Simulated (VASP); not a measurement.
**Sr6Ti5NiO18 (a cell with a defect): single point with PBEsol+U**

Sr6Ti5NiO18 (a cell with a defect):

```
CELL_PARAMETERS angstrom
11.71009 0.00000 0.00000
3.90336 3.90336 0.00000
0.00000 0.00000 7.80673
ATOMIC_POSITIONS crystal
Ni 0.00000 0.00000 0.00000
Sr 0.00000 0.50000 0.25000
Sr 0.00000 0.50000 0.75000
Sr 0.33333 0.50000 0.25000
Sr 0.33333 0.50000 0.75000
Sr 0.66667 0.50000 0.25000
Sr 0.66667 0.50000 0.75000
Ti 0.00000 0.00000 0.50000
Ti 0.33333 0.00000 0.00000
Ti 0.33333 0.00000 0.50000
Ti 0.66667 0.00000 0.00000
Ti 0.66667 0.00000 0.50000
O 0.00000 0.00000 0.25000
O 0.00000 0.00000 0.75000
O 0.33333 0.00000 0.25000
O 0.33333 0.00000 0.75000
O 0.66667 0.00000 0.25000
O 0.66667 0.00000 0.75000
O 0.16667 0.00000 0.00000
O 0.16667 0.00000 0.50000
O 0.50000 0.00000 0.00000
O 0.50000 0.00000 0.50000
O 0.83333 0.00000 0.00000
O 0.83333 0.00000 0.50000
O 0.83333 0.50000 0.00000
O 0.83333 0.50000 0.50000
O 0.16667 0.50000 0.00000
O 0.16667 0.50000 0.50000
O 0.50000 0.50000 0.00000
O 0.50000 0.50000 0.50000
```

```json
{
  "Program": "VASP 6.6.1",
  "Task": "single point",
  "Functional": "PBEsol",
  "Potentials or basis": "VASP PAW PBE potentials, release 64 (Ni, Sr_sv, Ti_sv, O)",
  "Cutoff": "450 eV",
  "k mesh": "2 × 4 × 2",
  "Occupations": "gaussian, width 0.03 eV",
  "Spin": "collinear spin, ferromagnetic start",
  "Starting moments": "[4.0, 0.0, 0.0, 0.0, 0.0, 0.0, 0.0, 0.0, 0.0, 0.0, 0.0, 0.0, 0.0, 0.0, 0.0, 0.0, 0.0, 0.0, 0.0, 0.0, 0.0, 0.0, 0.0, 0.0, 0.0, 0.0, 0.0, 0.0, 0.0, 0.0] μB",
  "Hubbard terms": "Ni d U = 5 eV",
  "Dq": "0",
  "Further INCAR settings": "LREAL = Auto; ALGO = Normal; EDIFF = 1e-05; NBANDS = 144"
}
```

```yaml
Largest_force: 0.731 eV/Å
Band_gap_on_the_k_mesh: none (metal or under the smearing width)
Net_moment: 0.11 μB per cell
Site_moments: Ni +0.88; Sr +0.00; Ti +0.05, +0.01; O -0.07, -0.02, -0.09, -0.04, -0.01 μB
Valence_electrons_inside_the_program's_atomic_spheres: Ni 9.25; Sr 7.96; Ti 10.34, 10.33; O 4.98, 5.04
```

Forces in eV/Å, atoms in the order of the input:
```
Ni   0.000  0.000  0.000
Sr   0.000  0.000 -0.315
Sr   0.000  0.000  0.315
Sr  -0.238  0.238 -0.100
Sr  -0.238  0.238  0.100
Sr   0.238 -0.238 -0.100
Sr   0.238 -0.238  0.100
Ti   0.000  0.000  0.000
Ti  -0.517  0.517  0.000
Ti  -0.153  0.153  0.000
Ti   0.517 -0.517  0.000
Ti   0.153 -0.153  0.000
O    0.000  0.000  0.302
O    0.000  0.000 -0.302
O    0.108 -0.108  0.027
O    0.108 -0.108 -0.027
O   -0.108  0.108  0.027
O   -0.108  0.108 -0.027
O   -0.578 -0.060  0.000
O    0.257 -0.029  0.000
O    0.000  0.000  0.000
O    0.000  0.000  0.000
O    0.578  0.060  0.000
O   -0.257  0.029  0.000
O   -0.060 -0.578  0.000
O   -0.029  0.257  0.000
O    0.060  0.578  0.000
O    0.029 -0.257  0.000
O    0.000  0.000  0.000
O    0.000  0.000  0.000
```

Levels at points of the mesh, in eV from the Fermi level:
Spin up:
```
           k point  band 116  band 117  band 118  band 119  band 120  band 121  band 122  band 123
(0.00, 0.00, 0.00)     -0.30     -0.28     -0.28     -0.25     -0.05      0.19      1.90      2.15
(0.50, 0.00, 0.00)     -0.26     -0.07      0.06      0.07      0.08      0.71      2.32      2.45
(0.00, 0.50, 0.00)     -0.71     -0.42     -0.34     -0.15     -0.02      0.54      2.30      2.44
(0.00, 0.00, 0.50)     -0.41     -0.34     -0.33     -0.29      0.19      0.53      1.91      2.55
(0.50, 0.00, 0.50)     -0.54     -0.51     -0.05      0.04      0.67      0.69      2.70      2.76
(0.00, 0.50, 0.50)     -0.57     -0.52     -0.49     -0.46      0.44      0.66      3.00      3.08
```
Spin down:
```csv
k point,band 115,band 116,band 117,band 118,band 119,band 120,band 121,band 122,band 123,band 124
"(0.00, 0.00, 0.00)",-0.38,-0.37,-0.37,-0.31,-0.13,1.53,1.91,2.16,2.16,2.19
"(0.50, 0.00, 0.00)",-0.52,-0.13,-0.04,-0.01,0.00,1.90,2.22,2.32,2.45,2.64
"(0.00, 0.50, 0.00)",-0.78,-0.71,-0.40,-0.23,-0.10,1.83,2.16,2.31,2.44,3.03
"(0.00, 0.00, 0.50)",-0.50,-0.44,-0.44,-0.40,-0.39,1.53,1.92,2.56,2.75,2.93
"(0.50, 0.00, 0.50)",-0.64,-0.61,-0.59,-0.09,-0.07,1.88,2.70,2.76,2.82,2.82
"(0.00, 0.50, 0.50)",-0.69,-0.64,-0.59,-0.57,-0.54,1.85,2.71,2.99,3.08,3.10
```

Eigenvalues of the final occupation matrices:
```tsv
site	spin	trace	eigenvalues
site 1 d	1	4.55	0.68 0.92 0.98 0.98 0.99
site 1 d	2	3.68	0.34 0.40 0.98 0.98 0.98
```

Wall time 67 min on 1 thread of Intel(R) Xeon(R) Platinum 8488C (Sapphire Rapids), on a shared host, peak memory 0.91 GiB.

Caveat: the k mesh is coarse (spacing up to 0.40 Å⁻¹), so the values aren't converged; the PAW data sets were made with another functional, which shifts forces and pressure a little; the moment fell far below its start of 4 μB, so a state of higher moment may lie lower in energy. The state reached can hang on the start; a lower one may exist.
